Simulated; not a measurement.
# GeSe (Pnma): further runs

One crystal, GeSe, is run at these levels: LDA, PBE; tasks: relaxation of cell and atoms, single point.

Everything below comes from runs of the program. Logs are shortened: lines on timing, memory, paths and dates and some standing lists are left out, and cuts for length are marked.

## Step 1: The structure

The structure is orthorhombic, space group Pnma (No. 62). Conventional cell: a = 10.790 Å, b = 3.820 Å, c = 4.380 Å, α = 90.00°, β = 90.00°, γ = 90.00°. Around Se (site symmetry m) lie 3 Ge at 2.54 to 2.58 Å. Ge (site symmetry m) is surrounded by 3 Se at 2.54 to 2.58 Å.

## Step 2: Relaxation of cell and atoms, LDA

Contents of input.yaml:

```yaml
crystal:
  lattice:
    - [10.79, 0.0, 0.0]
    - [0.0, 3.82, 0.0]
    - [0.0, 0.0, 4.38]
  atoms:
    - { symbol: Se, position: [0.148, 0.25, 0.503] }
    - { symbol: Se, position: [0.648, 0.25, 0.997] }
    - { symbol: Se, position: [0.352, 0.75, 0.003] }
    - { symbol: Se, position: [0.852, 0.75, 0.497] }
    - { symbol: Ge, position: [0.879, 0.25, 0.106] }
    - { symbol: Ge, position: [0.379, 0.25, 0.394] }
    - { symbol: Ge, position: [0.621, 0.75, 0.606] }
    - { symbol: Ge, position: [0.121, 0.75, 0.894] }
hamiltonian:
  xc: lda
  pseudopotentials: { kind: paw }
kpoints:
  mp_grid: { grid: [3, 7, 6] }
scf:
  occupations: { method: fermi_dirac, width: 0.05 }
output:
  forces: true
  stress: true
relax:
  f_tol: 0.01
  max_steps: 40
  cell: { stress_tol: 0.05 }
```

Potentials or basis: built-in PAW.

On the command line:

```bash
$ dft run input.yaml --threads 4 --pin off --max-ram 11264MiB --backend cpu --events-out ev --progress --plain --runs-dir out
```

What it wrote:

```text
Warning: RAYON_NUM_THREADS=4 ignored (pool sized by the plan → 4); use --threads N
Engine: dft, x86_64-unknown-linux-gnu
Pseudopotentials: kind: paw
Pseudopotential: Se, paw, valence charge 16, recommended cutoff 420 eV (normal), Se.paw
Pseudopotential: Ge, paw, valence charge 14, recommended cutoff 420 eV (normal), Ge.paw
Functional definition: SPW92
  exchange = slater_x
  correlation = pw_c
Crystal: 8 atoms, lattice volume = 180.534 Å³
Basis set: ecut = 420 eV, 3547 PW (Γ)
Bands: 72, of which v1, the nominal top of the filled ones, is band 60 counted from 1 (59 counted from 0)
Symmetry: 8 space group operations
Space group: Pnma (ITA 62), of the structure as read, at distance tolerance 5.7e-5 Å
k-points: 32 of 126
Non-local potential: Se, projectors of the file, l = 0: 2, l = 1: 2, l = 2: 3, l = 3: 1
Non-local potential: Ge, projectors of the file, l = 0: 2, l = 1: 2, l = 2: 3, l = 3: 1
PAW form: soft (Blöchl's): semilocal exchange-correlation on the pseudo side does not see the compensation charge
PAW frozen core: Se, regenerated for the run's functional, and the local potential with it (the file was generated under x = pbe(κ = 0.804, μ = 0.2195149727645171), c = pbe(β = 0.06672455060314922))
PAW frozen core: Ge, regenerated for the run's functional, and the local potential with it (the file was generated under x = pbe(κ = 0.804, μ = 0.2195149727645171), c = pbe(β = 0.06672455060314922))
PAW one-centre angular grid: Se, 590 points (default); XC on 64 Gauss nodes
PAW one-centre angular grid: Ge, 590 points (default); XC on 64 Gauss nodes
Initial density: superposition of atomic densities (neutral atoms: chi_scale 0, normalization atom), corrected by the library's trained network
Initial wavefunctions: pseudopotential atomic-orbital guess
Functional: x = slater, c = lda
SCF iter   1: F=—  HF=-38397.637351 eV  |F-HF|=—  |Δ(HF+E_count)|=         —  Δρ=4.50e-3  dr2=2.19e-2  ethr=1.77e-3  ⟨swp⟩=6.1  Hψ=8110  notcnv=0  defer=10
preconditioner: auto → Resta (q_TF=auto, 2.549 Å⁻¹)  ε∞=2.7  [insulator: Δε(μ)=0.566 eV  Ē_g=18.703 eV  σ=0.050 eV  W_gap=0.99  n_scr=56 (ndim 8)  ℏωp=24.7 eV  f_vac=0.000  D(μ)=0.00/eV (n_scr^D=0)  ε∞_Penn≈2.7]
SCF iter   2: F=—  HF=-38397.628285 eV  |F-HF|=—  |Δ(HF+E_count)|=   9.07e-3  Δρ=2.36e-3  dr2=7.44e-3  ethr=1.82e-5  ⟨swp⟩=2.0  Hψ=3329  notcnv=0  defer=38
SCF iter   3: F=—  HF=-38397.626322 eV  |F-HF|=—  |Δ(HF+E_count)|=   1.96e-3  Δρ=5.65e-4  dr2=4.16e-4  ethr=6.20e-6  ⟨swp⟩=2.0  Hψ=2695  notcnv=0  defer=38
SCF iter   4: F=—  HF=-38397.626061 eV  |F-HF|=—  |Δ(HF+E_count)|=   2.62e-4  Δρ=1.42e-4  dr2=4.43e-5  ethr=3.47e-7  ⟨swp⟩=2.4  Hψ=4112  notcnv=0  defer=38
SCF iter   5: F=—  HF=-38397.626049 eV  |F-HF|=—  |Δ(HF+E_count)|=   1.15e-5  Δρ=4.11e-5  dr2=1.58e-6  ethr=3.69e-8  ⟨swp⟩=2.6  Hψ=3510  notcnv=0  defer=38
SCF iter   6: F=-38397.626049 eV  HF=-38397.626049 eV  |F-HF|=1.23e-8  |Δ(HF+E_count)|=   2.55e-8  Δρ=6.01e-6  dr2=5.61e-8  ethr=8.33e-11  ⟨swp⟩=2.9  Hψ=8742  notcnv=0
SCF 1 converged in 6 iterations: F = -38397.626049 eV  dr2 = 5.61e-8
relax step   1: F+E_penalty+E_count = -38397.62604920 eV  Δ(F+E_penalty+E_count) = +0.000e0 eV  max|allowed force component| = 1.407e-1 eV/Å  Δτ_max = 0.0000 Å  P = -1.692 GPa  Ω = 180.534 Å³  (6 SCF iters, dr2 threshold 1.00e-7 eV, accepted)
Crystal: 8 atoms, lattice volume = 162.283 Å³
Basis set: ecut = 420 eV, 3197 PW (Γ)
Initial density: handed on by an earlier stage of this run
Initial wavefunctions: those handed on with the density
iter 1 solved again at ethr=6.70e-5 eV; its pass at ethr=3.10e-3 eV (dr2=8.04e-2 eV) is discarded
SCF iter   1: F=—  HF=-38397.625559 eV  |F-HF|=—  |Δ(HF+E_count)|=         —  Δρ=7.69e-3  dr2=8.10e-2  ethr=6.70e-5  ⟨swp⟩=2.1  Hψ=9730  notcnv=0
preconditioner: auto → Resta (q_TF=auto, 2.594 Å⁻¹)  ε∞=2.9  [insulator: Δε(μ)=0.258 eV  Ē_g=19.051 eV  σ=0.050 eV  W_gap=0.85  n_scr=56 (ndim 8)  ℏωp=26.1 eV  f_vac=0.000  D(μ)=0.11/eV (n_scr^D=0)  ε∞_Penn≈2.9]
SCF iter   2: F=—  HF=-38397.603456 eV  |F-HF|=—  |Δ(HF+E_count)|=   2.21e-2  Δρ=3.66e-3  dr2=1.81e-2  ethr=6.70e-5  ⟨swp⟩=2.0  Hψ=2772  notcnv=0
SCF iter   3: F=—  HF=-38397.598221 eV  |F-HF|=—  |Δ(HF+E_count)|=   5.23e-3  Δρ=5.35e-4  dr2=4.56e-4  ethr=1.51e-5  ⟨swp⟩=2.3  Hψ=4342  notcnv=0
SCF iter   4: F=—  HF=-38397.598127 eV  |F-HF|=—  |Δ(HF+E_count)|=   9.38e-5  Δρ=1.88e-4  dr2=4.18e-5  ethr=3.80e-7  ⟨swp⟩=2.0  Hψ=4224  notcnv=0
SCF iter   5: F=—  HF=-38397.598108 eV  |F-HF|=—  |Δ(HF+E_count)|=   1.96e-5  Δρ=4.47e-5  dr2=3.18e-6  ethr=3.48e-8  ⟨swp⟩=2.0  Hψ=4224  notcnv=0
SCF iter   6: F=-38397.598107 eV  HF=-38397.598107 eV  |F-HF|=3.60e-7  |Δ(HF+E_count)|=   2.95e-7  Δρ=1.56e-5  dr2=2.78e-7  ethr=6.67e-10  ⟨swp⟩=4.0  Hψ=8196  notcnv=0
SCF 2 converged in 6 iterations: F = -38397.598107 eV  dr2 = 2.78e-7
relax step   2: F+E_penalty+E_count = -38397.59810709 eV  Δ(F+E_penalty+E_count) = +2.794e-2 eV  max|allowed force component| = 1.320e-1 eV/Å  Δτ_max = 0.1115 Å  P = +2.709 GPa  Ω = 162.283 Å³  energy of the carried Pulay correction = +3.472e-3 eV  (6 SCF iters, dr2 threshold 8.00e-7 eV, rejected (line search))
[... 60 lines left out ...]
SCF iter   2: F=—  HF=-38397.698629 eV  |F-HF|=—  |Δ(HF+E_count)|=   1.00e-4  Δρ=2.39e-4  dr2=7.34e-5  ethr=3.36e-7  ⟨swp⟩=2.0  Hψ=2665  notcnv=0
SCF iter   3: F=—  HF=-38397.698611 eV  |F-HF|=—  |Δ(HF+E_count)|=   1.81e-5  Δρ=4.56e-5  dr2=3.87e-6  ethr=6.11e-8  ⟨swp⟩=2.6  Hψ=3552  notcnv=0
SCF iter   4: F=—  HF=-38397.698614 eV  |F-HF|=—  |Δ(HF+E_count)|=   2.93e-6  Δρ=1.02e-5  dr2=1.35e-7  ethr=3.23e-9  ⟨swp⟩=2.4  Hψ=4171  notcnv=0
iter 5 did not close the SCF: its close was put off for the readings that it lacked (scf_convergence_deferred on its scf_iter line)
SCF iter   5: F=-38397.698614 eV  HF=-38397.698614 eV  |F-HF|=1.27e-8  |Δ(HF+E_count)|=   1.56e-7  Δρ=3.91e-6  dr2=1.56e-8  ethr=1.12e-10  ⟨swp⟩=2.0  Hψ=4224  notcnv=0
SCF iter   6: F=-38397.698614 eV  HF=-38397.698614 eV  |F-HF|=4.44e-10  |Δ(HF+E_count)|=   5.03e-9  Δρ=1.06e-6  dr2=1.80e-9  ethr=1.30e-11  ⟨swp⟩=3.0  Hψ=8561  notcnv=0
SCF 7 converged in 6 iterations: F = -38397.698614 eV  dr2 = 1.80e-9
relax step   7: F+E_penalty+E_count = -38397.69861403 eV  Δ(F+E_penalty+E_count) = -3.363e-4 eV  max|allowed force component| = 9.123e-3 eV/Å  Δτ_max = 0.0072 Å  P = +0.020 GPa  Ω = 170.961 Å³  energy of the carried Pulay correction = +1.776e-3 eV  (6 SCF iters, dr2 threshold 2.42e-8 eV, accepted)
Initial wavefunctions: pseudopotential atomic-orbital guess (no wavefunctions were taken with the density)
iter 1 solved again at ethr=9.33e-8 eV; its pass at ethr=3.10e-3 eV (dr2=1.12e-4 eV) is discarded
SCF iter   1: F=—  HF=-38397.696778 eV  |F-HF|=—  |Δ(HF+E_count)|=         —  Δρ=5.01e-5  dr2=7.08e-7  ethr=9.33e-8  ⟨swp⟩=3.0  Hψ=14013  notcnv=0
preconditioner: auto → Resta (q_TF=auto, 2.572 Å⁻¹)  ε∞=2.8  [insulator: Δε(μ)=0.282 eV  Ē_g=18.860 eV  σ=0.050 eV  W_gap=0.89  n_scr=56 (ndim 8)  ℏωp=25.4 eV  f_vac=0.000  D(μ)=0.08/eV (n_scr^D=0)  ε∞_Penn≈2.8]
SCF iter   2: F=—  HF=-38397.696778 eV  |F-HF|=—  |Δ(HF+E_count)|=   1.63e-7  Δρ=3.40e-5  dr2=6.32e-7  ethr=5.90e-10  ⟨swp⟩=2.0  Hψ=4224  notcnv=0
SCF iter   3: F=—  HF=-38397.696778 eV  |F-HF|=—  |Δ(HF+E_count)|=   6.82e-8  Δρ=1.12e-5  dr2=6.65e-8  ethr=5.27e-10  ⟨swp⟩=2.1  Hψ=3586  notcnv=0
SCF iter   4: F=—  HF=-38397.696778 eV  |F-HF|=—  |Δ(HF+E_count)|=   2.87e-8  Δρ=1.32e-6  dr2=1.90e-9  ethr=5.54e-11  ⟨swp⟩=2.0  Hψ=2984  notcnv=0
SCF iter   5: F=—  HF=-38397.696778 eV  |F-HF|=—  |Δ(HF+E_count)|=  5.17e-10  Δρ=3.82e-7  dr2=1.05e-10  ethr=1.59e-12  ⟨swp⟩=2.0  Hψ=4224  notcnv=0
SCF iter   6: F=-38397.696778 eV  HF=-38397.696778 eV  |F-HF|=7.28e-12  |Δ(HF+E_count)|=  1.96e-10  Δρ=6.13e-8  dr2=3.88e-12  ethr=1.00e-12  ⟨swp⟩=4.0  Hψ=8160  notcnv=0
SCF 8 converged in 6 iterations: F = -38397.696778 eV  dr2 = 3.88e-12
relax step   8: F+E_penalty+E_count = -38397.69677776 eV  Δ(F+E_penalty+E_count) = +1.836e-3 eV  max|allowed force component| = 9.148e-3 eV/Å  Δτ_max = 0.0000 Å  P = +0.022 GPa  Ω = 170.961 Å³  stress off target by 2.39e-2 GPa  SCF on the basis re-selected at this cell (its energy is not comparable with the rows above)  (6 SCF iters)
basis re-selected at this cell: Δ(F+E_penalty+E_count) = +1.836e-3 eV, ΔP = +0.002 GPa vs the last step (what re-selecting the basis moved, of the pressure what is left beyond the Pulay correction that the steps carried, after the strain that the cell walked since its last selection, with what the two solves' SCF thresholds leave and, on support functions, any second-order correction that the steps lacked; it is no measure of the basis error at this ecutwfc). The dense FFT grid was sized anew with the basis: this SCF ran on 72×27×30 points, the steps before it on 75×27×30, so part of this shift can come from that change (see relax.cell in the input reference). This SCF's stress stands 2.39e-2 GPa from its target on what of the cell is left free (relax.cell.stress_tol is 5.00e-2 GPa) and its largest allowed force component is 9.15e-3 eV/Å (relax.f_tol is 1.00e-2 eV/Å): within both
SCF converged after 6 iterations
Free energy (F): -38397.696778 eV
Harris-Foulkes:  -38397.696778 eV  (|F-HF|=7.28e-12)
Internal energy: -38397.695948 eV  (E = F + TS)
E sigma→0 (E₀):  -38397.696363 eV
Entropy (-TS):   -0.000830 eV (-0.104 meV/atom)
Fermi energy:    9.653057 eV
--- Per-component energies (eV) ---
  E_band       = -2011.270200
  E_kinetic    = 920.955089
  E_local      = -18140.086506  (includes V_loc(G=0)·N_el)
  E_nonlocal   = -686.840379
  E_hartree    = 8464.857762
  E_xc         = -717.345549
  E_vxc        = -656.580474  (∫ρ·V_xc dr)
  E_paw        = -15053.816970  (= ΣΔE_a)
  E_vpaw       = -378.432425  (= ΣTr[D̂ρ^β])
  E_aug_tail   = -0.001174  (compensation charges beyond the density's cutoff)
  E_ewald      = -13201.920974
  E_core_change = 16.502754  (= ΣΔE_core)
  E_smearing   = -0.000830  (= −TS)
  E_closure    = -0.000000  (closes the sum)
  Σ components = -38397.696778   (vs F -38397.696778, Δ=0.00e0)
--- Forces (eV/Å), atoms counted from 1 ---
  atom   1  Se    -0.00914848     0.00000000     0.00112215
  atom   2  Se    -0.00914848    -0.00000000    -0.00112215
  atom   3  Se     0.00914848     0.00000000     0.00112215
  atom   4  Se     0.00914848    -0.00000000    -0.00112215
  atom   5  Ge    -0.00499274     0.00000000     0.00324247
  atom   6  Ge    -0.00499274     0.00000000    -0.00324247
  atom   7  Ge     0.00499274     0.00000000     0.00324247
  atom   8  Ge     0.00499274     0.00000000    -0.00324247
  max |Σ_I F_I| component: 8.67e-19 eV/Å
--- Stress (GPa, compression-positive) ---
        0.023910      -0.000000      -0.000000
       -0.000000       0.019150      -0.000000
       -0.000000      -0.000000       0.023597
  P = ⅓ Tr σ = 0.0222 GPa (0.222 kbar)
--- Relaxed structure (7 steps of the walk, 6 accepted, 1 SCFs on fresh bases) ---
  F+E_penalty+E_count = -38397.69677776 eV   max|allowed force component| = 9.148e-3 eV/Å   (the final SCF, on the basis selected at the relaxed cell)
  cell:  # Å, volume = 170.9607 Å³
    - [10.633095545209232, -1.305258865262466e-32, -2.941478045583411e-33]
    - [-5.076716083506166e-33, 3.8306083872535623, 3.3844717271471776e-33]
    - [-1.1940383539995682e-33, 3.880624650498597e-33, 4.197287975596717]
  atoms:
    - { symbol: Se, position: [0.14365711216886853, 0.24999999999999997, 0.4917971520425287] }
    - { symbol: Se, position: [0.6436571121688685, 0.24999999999999997, 1.0082028479574712] }
    - { symbol: Se, position: [0.35634288783113144, 0.7499999999999998, -0.008202847957471445] }
    - { symbol: Se, position: [0.8563428878311312, 0.7499999999999998, 0.5082028479574714] }
    - { symbol: Ge, position: [0.8806860094956673, 0.24999999999999997, 0.10506131108222948] }
    - { symbol: Ge, position: [0.3806860094956676, 0.24999999999999997, 0.39493868891777056] }
    - { symbol: Ge, position: [0.6193139905043323, 0.7499999999999998, 0.6050613110822294] }
    - { symbol: Ge, position: [0.11931399050433247, 0.7499999999999998, 0.8949386889177706] }
```

It took 58 s on 4 threads of Intel Xeon at 2.70GHz, shared host; peak memory 0.82 GiB.

What came out:

| Property | Result |
| --- | --- |
| Free energy | -38397.6968 eV |
| Relaxed volume | 21.37 Å³/atom |
| Relaxed cell | a = 10.633 Å, b = 3.831 Å, c = 4.197 Å, α = 90.00°, β = 90.00°, γ = 90.00° |
| Space group after relaxing (to 0.05 Å) | Pnma (No. 62) |
| Energy gained by relaxing | 8.8 meV/atom |
| Ionic steps | 7 |
| Pressure after relaxing | 0.0 GPa |
| Largest force after relaxing | 0.009 eV/Å |

Forces on the atoms (eV/Å):
```
Se  -0.009  0.000  0.001
Se  -0.009  0.000 -0.001
Se   0.009  0.000  0.001
Se   0.009  0.000 -0.001
Ge  -0.005  0.000  0.003
Ge  -0.005  0.000 -0.003
Ge   0.005  0.000  0.003
Ge   0.005  0.000 -0.003
```

The path:
| step | energy change (eV) | largest force (eV/Å) | volume (Å³) |
| --- | --- | --- | --- |
| 1 | 0.0000 | 0.1632 | 180.53 |
| 2 | -0.0633 | 0.0694 | 173.08 |
| 3 | -0.0656 | 0.0911 | 171.18 |
| 4 | -0.0720 | 0.0249 | 170.96 |
| 5 | -0.0722 | 0.0168 | 171.05 |
| 6 | -0.0726 | 0.0092 | 170.96 |
| 7 | -0.0707 | 0.0092 | 170.96 |

Final structure:
```xyz
8
Lattice="10.6331 0.0000 0.0000 0.0000 3.8306 0.0000 0.0000 0.0000 4.1973" Properties=species:S:1:pos:R:3 pbc="T T T"
Se    1.5275    0.9577    2.0642
Se    6.8441    0.9577    4.2317
Se    3.7890    2.8730   -0.0344
Se    9.1056    2.8730    2.1331
Ge    9.3644    0.9577    0.4410
Ge    4.0479    0.9577    1.6577
Ge    6.5852    2.8730    2.5396
Ge    1.2687    2.8730    3.7563
```

Caveat: the plane-wave basis is chosen anew once the cell has moved, so the energies of steps on either side of that aren't comparable; the PAW data sets come from PBE, with cores solved anew for the run's functional, which leaves a small shift of forces and pressure.

## Step 3: Single point, PBE

input.yaml, as its differences from that of step 2:

```diff
@@ -15,3 +15,3 @@
 hamiltonian:
-  xc: lda
+  xc: pbe
   pseudopotentials: { kind: paw }
@@ -20,3 +20,3 @@
 scf:
-  occupations: { method: fermi_dirac, width: 0.05 }
+  occupations: { method: gaussian, width: 0.013 }
 output:
@@ -24,5 +24,2 @@
   stress: true
-relax:
-  f_tol: 0.01
-  max_steps: 40
-  cell: { stress_tol: 0.05 }
+  eigenvalues: true
```

Potentials or basis: built-in PAW.

On the command line:

```bash
$ dft run input.yaml --threads 4 --pin off --max-ram 11264MiB --backend cpu --events-out ev --progress --plain --runs-dir out
```

Run time: 7.3 s. Hardware: 4 threads of Intel Xeon at 2.70GHz, shared host; peak memory 0.8 GiB.

Results (log left out):

- Free energy: -39057.9417 eV
- Pressure: 3.2 GPa
- Largest force: 0.252 eV/Å
- Band gap on the k mesh: 0.64 eV, indirect (least direct gap 0.74 eV)

Forces on the atoms (eV/Å):
```
Se  -0.250  0.000 -0.028
Se  -0.250  0.000  0.028
Se   0.250  0.000 -0.028
Se   0.250  0.000  0.028
Ge   0.197  0.000 -0.028
Ge   0.197  0.000  0.028
Ge  -0.197  0.000 -0.028
Ge  -0.197  0.000  0.028
```

Stress tensor (GPa, compression positive):
```
3.83 0.00 0.00
0.00 3.18 0.00
0.00 0.00 2.58
```

Levels at points of the mesh, in eV from the valence-band top:
| k point | band 58 | band 59 | band 60 | band 61 | band 62 | band 63 |
| --- | --- | --- | --- | --- | --- | --- |
| (0.00, 0.00, 0.00) | -1.11 | -0.83 | -0.10 | 0.64 | 2.65 | 2.74 |
| (0.00, 0.00, -0.50) | -1.01 | -0.40 | -0.40 | 1.34 | 1.34 | 2.10 |

Caveat: odd divisions of the mesh miss points on the zone boundary, where band edges often lie, so the gap on the mesh can be too wide. A k mesh can miss the band edges.

## Step 4: Single point, PBE

input.yaml, as its differences from that of step 3:

```diff
@@ -20,3 +20,3 @@
 scf:
-  occupations: { method: gaussian, width: 0.013 }
+  occupations: { method: gaussian, width: 0.014 }
 output:
```

On the command line:

```bash
$ dft run input.yaml --threads 4 --pin off --max-ram 11264MiB --backend cpu --events-out ev --progress --plain --runs-dir out
```

Wall time 7 s (4 threads of Intel Xeon at 2.70GHz, shared host); peak memory 0.8 GiB.

It converged, with:

```yaml
Free_energy: -39057.9417 eV
Pressure: 3.2 GPa
Largest_force: 0.252 eV/Å
Band_gap_on_the_k_mesh: 0.64 eV, indirect (least direct gap 0.74 eV)
```

Forces in eV/Å, atoms in the order of the input:
```
Se  -0.250  0.000 -0.028
Se  -0.250  0.000  0.028
Se   0.250  0.000 -0.028
Se   0.250  0.000  0.028
Ge   0.197  0.000 -0.028
Ge   0.197  0.000  0.028
Ge  -0.197  0.000 -0.028
Ge  -0.197  0.000  0.028
```

Stress tensor (GPa, compression positive):
```
3.83 0.00 0.00
0.00 3.18 0.00
0.00 0.00 2.58
```

Levels at points of the mesh, in eV from the valence-band top:
| k point | band 56 | band 57 | band 58 | band 59 | band 60 | band 61 | band 62 | band 63 | band 64 | band 65 |
| --- | --- | --- | --- | --- | --- | --- | --- | --- | --- | --- |
| (0.00, 0.00, 0.00) | -1.88 | -1.34 | -1.11 | -0.83 | -0.10 | 0.64 | 2.65 | 2.74 | 2.76 | 3.05 |
| (0.00, 0.00, -0.50) | -1.41 | -1.01 | -1.01 | -0.40 | -0.40 | 1.34 | 1.34 | 2.10 | 2.10 | 2.10 |

Caveat: odd divisions of the mesh miss points on the zone boundary, where band edges often lie, so the gap on the mesh can be too wide.

## Step 5: The runs side by side

```tsv
task	level	cell	smearing	gap on the mesh (eV)	pressure (GPa)	largest force (eV/Å)
relaxation of cell and atoms	LDA	relaxed	fermi-dirac 0.05 eV	-	0.0	0.01
single point	PBE	as given	gaussian 0.013 eV	0.64	3.2	0.25
single point	PBE	as given	gaussian 0.014 eV	0.64	3.2	0.25
```

Alike in all rows: potentials or basis built-in PAW; no spin polarisation; k mesh 3 × 7 × 6; cutoff (eV) 420.

Caveats: odd divisions of the mesh miss points on the zone boundary, where band edges often lie, so the gap on the mesh can be too wide (some runs); the plane-wave basis is chosen anew once the cell has moved, so the energies of steps on either side of that aren't comparable (some runs); the PAW data sets come from PBE, with cores solved anew for the run's functional, which leaves a small shift of forces and pressure (some runs).

Absolute energies hang on the potentials; compare differences alone.
